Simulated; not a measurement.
# Li2Si2O5: gradients before and after relaxing the atoms

Start: a refined structure from the COD, atoms as given.

Space group Ccc2 (No. 37); a = 5.8070, b = 14.5820, c = 4.7730 Å.

```
site  Wyckoff  site symmetry       x       y       z
  Li       8d              1  0.1516  0.9418  0.4900
  Si       8d              1  0.6552  0.8516  0.4924
  O9       8d              1  0.8297  0.9278  0.4022
 O13       8d              1  0.4076  0.8623  0.3284
 O17       4c            ..2  0.7500  0.7500  0.4361
```

One atom of each set is listed; the run and its k-mesh use a cell of 18 atoms with edges of 7.85, 7.85, 4.77 Å.

Level of theory: DFT, PBE, plane waves and PAW, scalar-relativistic, 420 eV cutoff, Γ-centred 4×4×5 k-points, Fermi–Dirac smearing 0.02 eV.

The largest force at the start is 1.2 eV/Å. Relaxing the ions at fixed cell moves them by 0.042 Å at most (atom 12, O) and 0.032 Å rms. End positions:

Li (0.1513, 0.9422, 0.4948)
Si (0.6557, 0.8526, 0.4931)
O9 (0.8313, 0.9297, 0.3960)
O13 (0.4019, 0.8628, 0.3327)
O17 (0.7500, 0.7500, 0.4289)

```csv
site,moved (Å),first shell before,first shell after,V_zz before (10²¹ V/m²),η before
Li,0.024,4 O at 1.93–2.04 Å,4 O at 1.93–2.01 Å,0.096,0.30
Si,0.015,4 O at 1.56–1.65 Å,4 O at 1.59–1.67 Å,-3.81,0.32
O9,0.042,"1 Si at 1.56 Å, 3 Li at 1.93–1.98 Å","1 Si at 1.59 Å, 3 Li at 1.93 Å",4.07,0.27
O13,0.040,"2 Si at 1.64–1.65 Å, 1 Li at 2.04 Å","2 Si at 1.66–1.67 Å, 1 Li at 2.01 Å",7.72,0.64
O17,0.034,"2 Si at 1.60 Å, angle 161°","2 Si at 1.62 Å, angle 158°",9.27,0.13
```

Problem. What are V_zz and η after the relaxation?

Solution. 

| site | V_zz after | η after | change of V_zz |
| --- | --- | --- | --- |
| Li | 0.099 | 0.29 | 0.00 |
| Si | -3.65 | 0.28 | +0.16 |
| O9 | 4.71 | 0.18 | +0.64 |
| O13 | 8.00 | 0.66 | +0.28 |
| O17 | 9.73 | 0.15 | +0.46 |

The largest change of V_zz is on O9, from 4.07 to 4.71. In per cent, |V_zz| changes by -4 on Si, +4 to +16 on O (all sites that start above 0.5).

With these PAW files V_zz is typically within 2 to 3 % of all-electron values, but misses above 10 % occur on Li.

Timing: of two timed runs behind this (inputs of 18 atoms), the shorter took 23 s of wall time and the longer 85 s, on one thread of Intel Xeon Platinum 8375C (Ice Lake). Launch command: `dft run input.yaml --threads 1 --pin off --max-ram 2560MiB --backend cpu --events-out ev --progress --plain --runs-dir out`. The hosts were shared, so the times are rough. The program was a development build.
